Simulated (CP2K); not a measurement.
# TaS2 in CP2K: the effect of functional

The system is TaS2.

```
Ta S
1.0
     6.61529    0.00000    0.00000
     5.77332    3.22968    0.00000
     5.77332    1.50509    2.85754
Ta S
1 2
Cartesian
  3.0285 0.7895 0.4765
  7.5998 1.9812 1.1957
  10.5667 2.7547 1.6625
```

Measurements of this composition are mostly on another form, of space group No. 194.

Alike in all runs:

```yaml
Program: CP2K 2026.2
Potentials_or_basis: POTENTIAL_UZH Ta GTH-PBE-q13, S GTH-PBE-q6; TZVP-MOLOPT-PBE-GTH basis
Density_cutoff: 9184 eV
k_mesh: 9 × 9 × 9
Occupations: fermi-dirac, width 0.05 eV
Spin: no spin polarisation
```

Problem. One run gave: pressure -4.1 GPa; largest force 0.07 eV/Å. Which functional did it use?
A. PBEsol
B. r2SCAN
C. rev-vdW-DF2
D. LDA
E. WC

Solution. D.

```csv
functional,pressure (GPa),largest force (eV/Å)
LDA,-4.1,0.07
PBEsol,-2.6,0.01
rev-vdW-DF2,-0.4,0.29
WC,-2.2,0.03
BEEF-vdW,1.0,0.20
r2SCAN,-0.4,0.03
```

Caveats: the potentials were made for another functional, which shifts forces and pressure; the basis of atomic orbitals isn't converged, which shifts pressures, moduli and gaps.

Runs at the PBE level aren't shown here.

Wall time of the runs with 3 atoms in the input: LDA band structure, 95 s; WC single point, 98 s; PBEsol band structure, 99 s; rev-vdW-DF2 single point, 1.7 min; BEEF-vdW single point, 1.8 min; r2SCAN band structure, 3.4 min. They ran on one thread of Arm Neoverse V2. Each time covers all that its run computed. The hosts were shared, so the times are rough.
